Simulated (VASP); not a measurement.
# Li2O (Fm-3m) in VASP: further runs

The runs below take Li2O through relaxation of cell and atoms, electron localisation function, relaxation of the atoms, single point, with r2SCAN+D4, LDA, HSE03, RPBE.

Everything below comes from runs of VASP 6.6.1. Logs are shortened: lines on timing, memory, paths and dates and some standing lists are left out, and cuts for length are marked.

## 1. Starting point

It takes space group Fm-3m (No. 225, cubic). The conventional cell has a = 4.654 Å, b = 4.654 Å, c = 4.654 Å, α = 90.00°, β = 90.00°, γ = 90.00°. Around O (site symmetry m-3m) lie 8 Li at 2.02 Å. Li (site symmetry -43m) has 4 O at 2.02 Å as nearest neighbours.

The cell comes from a database or a generator and needn't be the stable form of this composition.

## 2. Relaxation of cell and atoms, r2SCAN+D4

run.py

```python
from ase import Atoms
from ase.calculators.vasp import Vasp
from ase.filters import FrechetCellFilter
from ase.optimize import BFGS

atoms = Atoms(
    ['O', 'Li', 'Li'],
    cell=[[0.0, 2.3268543819, 2.3268543819], [2.3268543819, 0.0, 2.3268543819], [2.3268543819, 2.3268543819, 0.0]],
    scaled_positions=[[0.0, 0.0, 0.0], [0.25, 0.25, 0.25], [0.75, 0.75, 0.75]],
    pbc=True,
)
calc = Vasp(
    directory='calc',
    xc='r2scan',
    pp='PBE',
    setups={'base': 'minimal', 'O': '_s', 'Li': '_sv'},
    prec='Accurate',
    encut=480,
    ediff=1e-06,
    ismear=-5,
    sigma=0.05,
    lreal=False,
    lasph=True,
    nelm=60,
    algo='Normal',
    isif=2,
    lwave=False,
    lcharg=False,
    lmixtau=True,
    ivdw=13,
    vdw_s6=1.0,
    vdw_s8=0.6018749,
    vdw_a1=0.51559235,
    vdw_a2=5.77342911,
    kpts=[10, 10, 10],
    gamma=True,
)
atoms.calc = calc
opt = BFGS(FrechetCellFilter(atoms), trajectory='relax.traj')
converged = opt.run(fmax=0.01, steps=40)
print('converged:', converged)

print('energy (eV):', atoms.get_potential_energy())
print('free energy (eV):', atoms.get_potential_energy(force_consistent=True))
print('forces (eV/A):')
print(atoms.get_forces())
print('stress (eV/A^3, Voigt):', atoms.get_stress())
print('Fermi level (eV):', calc.get_fermi_level())
print('cell (A, degrees):', atoms.cell.cellpar())
print('volume (A^3):', atoms.get_volume())
print('scaled positions:')
print(atoms.get_scaled_positions())
```

Potentials or basis: VASP PAW PBE potentials, release 64 (O_s, Li_sv).

Launch:

```
> python run.py
```

Standard output:

```text
Step     Time          Energy          fmax
BFGS:    0 --:--:--      -16.907687        0.331494
BFGS:    1 --:--:--      -16.911119        0.309152
BFGS:    2 --:--:--      -16.924087        0.010569
BFGS:    3 --:--:--      -16.924931        0.002116
converged: True
energy (eV): -16.92493061
free energy (eV): -16.92493061
forces (eV/A):
[[-0.  0.  0.]
 [-0.  0. -0.]
 [ 0. -0. -0.]]
stress (eV/A^3, Voigt): [-0.00026965 -0.00026965 -0.00026965 -0.         -0.         -0.        ]
Fermi level (eV): 1.57492564
cell (A, degrees): [ 3.21681588  3.21681588  3.21681588 60.         60.         60.        ]
volume (A^3): 23.537677786261217
scaled positions:
[[0.   0.   0.  ]
 [0.25 0.25 0.25]
 [0.75 0.75 0.75]]
```

OUTCAR:

```text
ENCUT = 480.000000
   EDIFF = 1.00e-06
   METAGGA = R2SCAN
   PREC = Accurate
   ISIF = 2
   ISMEAR = -5
   NELM = 60
   IVDW = 13
   LASPH = .TRUE.
   LREAL = .FALSE.

 ion  position               nearest neighbor table
   1  0.000  0.000  0.000-   3 1.97   3 1.97   3 1.97   2 1.97   2 1.97   2 1.97   3 1.97   2 1.97

   2  0.250  0.250  0.250-   1 1.97   1 1.97   1 1.97   1 1.97   3 2.27   3 2.27   3 2.27   3 2.27
                             3 2.27   3 2.27
   3  0.750  0.750  0.750-   1 1.97   1 1.97   1 1.97   1 1.97   2 2.27   2 2.27   2 2.27   2 2.27
                             2 2.27   2 2.27

  LATTYP: Found a face centered cubic cell.
 ALAT       =     4.5492646422

  Lattice vectors:

 A1 = (   0.0000000000,   2.2746323211,   2.2746323211)
 A2 = (   2.2746323211,   0.0000000000,   2.2746323211)
 A3 = (   2.2746323211,   2.2746323211,   0.0000000000)

Analysis of symmetry for initial positions (statically):
=====================================================================
 Subroutine PRICEL returns:
 Original cell was already a primitive cell.

 Routine SETGRP: Setting up the symmetry group for a
 face centered cubic supercell.

 Subroutine GETGRP returns: Found 48 space group operations
 (whereof 48 operations were pure point group operations)
 out of a pool of 48 trial point group operations.

The static configuration has the point symmetry O_h .

Analysis of symmetry for dynamics (positions and initial velocities):
=====================================================================
 Subroutine PRICEL returns:
 Original cell was already a primitive cell.

 Routine SETGRP: Setting up the symmetry group for a
 face centered cubic supercell.

 Subroutine GETGRP returns: Found 48 space group operations
 (whereof 48 operations were pure point group operations)
 out of a pool of 48 trial point group operations.

The dynamic configuration has the point symmetry O_h .

 Subroutine INISYM returns: Found 48 space group operations
 (whereof 48 operations are pure point group operations),
 and found     1 'primitive' translations

----------------------------------------------------------------------------------------

                                     Primitive cell

  volume of cell :      23.5377

  direct lattice vectors                    reciprocal lattice vectors
     0.000000000  2.274632321  2.274632321    -0.219815746  0.219815746  0.219815746
     2.274632321  0.000000000  2.274632321     0.219815746 -0.219815746  0.219815746
     2.274632321  2.274632321  0.000000000     0.219815746  0.219815746 -0.219815746

  length of vectors
     3.216815878  3.216815878  3.216815878     0.380732040  0.380732040  0.380732040

  position of ions in fractional coordinates (direct lattice)
     0.000000000  0.000000000  0.000000000
     0.250000000  0.250000000  0.250000000
     0.750000000  0.750000000  0.750000000

  ion indices of the primitive-cell ions
   primitive index   ion index
                 1           1
                 2           2
                 3           3

----------------------------------------------------------------------------------------

 KPOINTS: KPOINTS created by Atomic Simulation Env

Automatic generation of k-mesh.
 Grid dimensions read from file:
[... 50 lines left out ...]
   number of dos      NEDOS =    301   number of ions     NIONS =      3
   total plane-waves  NPLWV =  13824
   dimension x,y,z NGX =    24 NGY =   24 NGZ =   24
   dimension x,y,z NGXF=    48 NGYF=   48 NGZF=   48
   ions per type =               1   2
   NGX,Y,Z   is equivalent  to a cutoff of  12.40, 12.40, 12.40 a.u.
   NGXF,Y,Z  is equivalent  to a cutoff of  24.81, 24.81, 24.81 a.u.
 SYSTEM =  unknown system
   PREC   = accura    normal or accurate (medium, high low for compatibility)
   ISTART =      0    job   : 0-new  1-cont  2-samecut
   ICHARG =      2    charge: 1-file 2-atom 10-const
   ISPIN  =      1    spin polarized calculation?
   LNONCOLLINEAR =      F non collinear calculations
   LSORBIT =      F    spin-orbit coupling
   LASPH  =      T    aspherical Exc in radial PAW
   ENCUT  =  480.0 eV  35.28 Ry    5.94 a.u.   5.75  5.75  5.75*2*pi/ulx,y,z
   NELM   =     60;   NELMIN=  2; NELMDL=  0     # of ELM steps
   EDIFF  = 0.1E-05   stopping-criterion for ELM
   LREAL  =      F    real-space projection
   EDIFFG = 0.1E-04   stopping-criterion for IOM
   NSW    =      0    number of steps for IOM
   IBRION =     -1    ionic relax: 0-MD 1-quasi-New 2-CG
   NFREE  =      0    steps in history (QN), initial steepest desc. (CG)
   ISIF   =      2    stress and relaxation
   ISYM   =      2    0-nonsym 1-usesym 2-fastsym
   POTIM  = 0.5000    time-step for ionic-motion
   TEBEG  =    0.0;   TEEND  =   0.0 temperature during run
   PSTRESS=    0.0 pullay stress
   NELECT =      12.0000    total number of electrons
   NUPDOWN=      -1.0000    fix difference up-down
   EMIN   =  10.00;   EMAX   =-10.00  energy-range for DOS
   EFERMI =   0.00;   METHOD = LEGACY
   ISMEAR =    -5;   SIGMA  =   0.05  broadening in eV -4-tet -1-fermi 0-gaus
   EFERMI_NEDOS =   21; number of points for ismear=-14 and -15
   IALGO  =     38    algorithm
   IMIX   =      4    mixing-type and parameters
     AMIX     =   0.40;   BMIX     =  1.00
     AMIX_MAG =   1.60;   BMIX_MAG =  1.00
  volume/ion in A,a.u.               =       7.85        52.95
  Fermi-wavevector in a.u.,A,eV,Ry     =   1.307818  2.471418 23.271247  1.710388
  Thomas-Fermi vector in A             =   2.438527
   LORBIT       =      0    0 simple, 1 ext, 2 COOP (PROOUT), +10 PAW based schemes
   METAGGA = R2SCAN    functional components
   LHFCALC =     F    Hartree Fock is set to
   AEXX    =    0.0000 exact exchange contribution
   IVDW    =    13    specifies the selected vdW correction
   LEPSILON=     F    determine dielectric tensor
   LRPA    =     F    only Hartree local field effects (RPA)
 non-spin polarized calculation
 Fermi weights with tetrahedron method with Bloechl corrections
  energy-cutoff  :      480.00
  volume of cell :       23.54
 maximum number of plane-waves:       588
   NGX = 11   NGY = 11   NGZ = 11

 number of electron      11.9999991 magnetization

 Free energy of the ion-electron system (eV)
  ---------------------------------------------------
  ext. energy  EPLUGINS =         0.00000000
  ---------------------------------------------------
  free energy    TOTEN  =       -16.82553912 eV

  energy without entropy =      -16.82553912  energy(sigma->0) =      -16.82553912

 E-fermi :   1.5749     XC(G=0): -10.4845

 val. band max:        1.4301103610   @ k =   0.0000   0.0000   0.0000
 cond. band min:       7.1820689742   @ k =   0.5000   0.5000   0.0000
 fundamental gap:      5.7519586131
 Fermi energy:         1.5749256376

 k-point     1 :       0.0000    0.0000    0.0000
  band No.  band energies     occupation
      1     -42.8261      2.00000
      2     -42.4576      2.00000
      3     -15.0014      2.00000
      4       1.4301      2.00000
      5       1.4301      2.00000
      6       1.4301      2.00000
      7       7.9409      0.00000
      8      14.8074      0.00000
      9      14.8074      0.00000
     10      14.8074      0.00000
[... 287 lines left out ...]
 k-point    24 :       0.4000    0.3000   -0.0000
  band No.  band energies     occupation
      1     -42.7036      2.00000
      2     -42.5446      2.00000
      3     -14.8072      2.00000
      4      -0.2318      2.00000
      5       0.2857      2.00000
      6       0.3667      2.00000
      7       8.1939      0.00000
      8      15.6536      0.00000
      9      16.0348      0.00000
     10      17.3155      0.00000

 [... further k-points ...]

------------------------ aborting loop because EDIFF is reached ----------------------------------------

  DFT-D4 for vdW energy calculation

  Edisp (eV):   -0.09939

  FORCE on cell =-STRESS in cart. coord.  units (eV):
  Direction    XX          YY          ZZ          XY          YZ          ZX
  --------------------------------------------------------------------------------------
  -------------------------------------------------------------------------------------
  Total       0.00635     0.00635     0.00635     0.00000     0.00000     0.00000
  in kB       0.43203     0.43203     0.43203     0.00000     0.00000     0.00000
  external pressure =        0.43 kB  Pullay stress =        0.00 kB

 VOLUME and BASIS-vectors are now :
 -----------------------------------------------------------------------------
  energy-cutoff  :      480.00
  volume of cell :       23.54
      direct lattice vectors                 reciprocal lattice vectors
     0.000000000  2.274632321  2.274632321    -0.219815746  0.219815746  0.219815746
     2.274632321  0.000000000  2.274632321     0.219815746 -0.219815746  0.219815746
     2.274632321  2.274632321  0.000000000     0.219815746  0.219815746 -0.219815746

 POSITION                                       TOTAL-FORCE (eV/Angst)
 -----------------------------------------------------------------------------------
      0.00000      0.00000      0.00000        -0.000000      0.000000      0.000000
      1.13732      1.13732      1.13732        -0.000000      0.000000     -0.000000
      3.41195      3.41195      3.41195         0.000000     -0.000000     -0.000000
 -----------------------------------------------------------------------------------
    total drift:                               -0.000000      0.000000      0.000000

  FREE ENERGIE OF THE ION-ELECTRON SYSTEM (eV)
  ---------------------------------------------------
  free  energy   TOTEN  =       -16.9249306053 eV

  energy  without entropy=      -16.9249306053  energy(sigma->0) =      -16.92493061
```

INCAR:

```text
ENCUT = 480.000000
SIGMA = 0.050000
VDW_S6 = 1.000000
VDW_S8 = 0.601875
VDW_A1 = 0.515592
VDW_A2 = 5.773429
EDIFF = 1.00e-06
ALGO = Normal
METAGGA = R2SCAN
PREC = Accurate
ISIF = 2
ISMEAR = -5
NELM = 60
IVDW = 13
LASPH = .TRUE.
LCHARG = .FALSE.
LWAVE = .FALSE.
LMIXTAU = .TRUE.
LREAL = .FALSE.
```

Wall time 2.9 min (1 thread of Intel Xeon Platinum 8488C (Sapphire Rapids), shared host); peak memory 0.14 GiB.

The run converged, but a check on its numbers failed (symmetry, net force, bounds or a known fault of this set-up), so they aren't taken as properties of the crystal.

Caveat: the cutoff lies under the usual one of these potentials, so the numbers hold a large basis-set error; the PAW data sets were made with another functional, which shifts forces and pressure a little.

(Part 1 of 2 ends here.)
